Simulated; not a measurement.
Set up this calculation, as the native input.

| Quantity | Value |
| --- | --- |
| Task | single point |
| Functional | PBE |
| Potentials or basis | built-in PAW |
| Cutoff | 420 eV (not typed: the program's choice for these potentials) |
| k mesh | 7 × 7 × 7 |
| Occupations | fermi-dirac, width 0.05 eV |
| Spin | non-collinear spin, random start |
| Starting moments | [[-0.0, -0.0, -0.0], [0.0, -0.0, -0.0], [0.0, 0.0, -0.0], [0.406, -0.431, 0.717], [1.134, 1.18, 1.132]] μB |

Crystal: SrFe2As2.

```
Sr As Fe
1.0
    -1.96215    1.96215    6.18220
     1.96215   -1.96215    6.18220
     1.96215    1.96215   -6.18220
Sr As Fe
1 2 2
Direct
  0.00000 0.00000 0.00000
  0.64000 0.64000 0.00000
  0.36000 0.36000 0.00000
  0.75000 0.25000 0.50000
  0.25000 0.75000 0.50000
```

These files were run (other wordings do the same):

input.yaml

```yaml
crystal:
  lattice:
    - [-1.96215, 1.96215, 6.1822]
    - [1.96215, -1.96215, 6.1822]
    - [1.96215, 1.96215, -6.1822]
  atoms:
    - { symbol: Sr, position: [0.0, 0.0, 0.0] }
    - { symbol: As, position: [0.64, 0.64, 0.0] }
    - { symbol: As, position: [0.36, 0.36, 0.0] }
    - { symbol: Fe, position: [0.75, 0.25, 0.5], spin: 0.93, spin_axis: [0.406, -0.431, 0.717] }
    - { symbol: Fe, position: [0.25, 0.75, 0.5], spin: 1.99, spin_axis: [1.134, 1.18, 1.132] }
hamiltonian:
  xc: pbe
  pseudopotentials: { kind: paw }
magnetization:
  noncollinear: true
  spin_orbit: false
kpoints:
  mp_grid: { grid: [7, 7, 7] }
scf:
  occupations: { method: fermi_dirac, width: 0.05 }
output:
  forces: true
  stress: true
  eigenvalues: true
```

Potentials or basis: built-in PAW.

The run is started by

```sh
$ dft run input.yaml --threads 2 --pin off --max-ram 5632MiB --backend cpu --events-out ev --progress --plain --runs-dir out
```

Results of the run:

```
Pressure               : -1.2 GPa
Largest force          : 0.596 eV/Å
Band gap on the k mesh : none (metal or under the smearing width)
Net moment             : 0.00 μB per cell
Absolute moment        : 3.94 μB per cell
```

Caveat: the starting moments weren't kept.

It took 3.8 min on 2 threads of Arm Neoverse V2, on a shared host, peak memory 0.91 GiB.
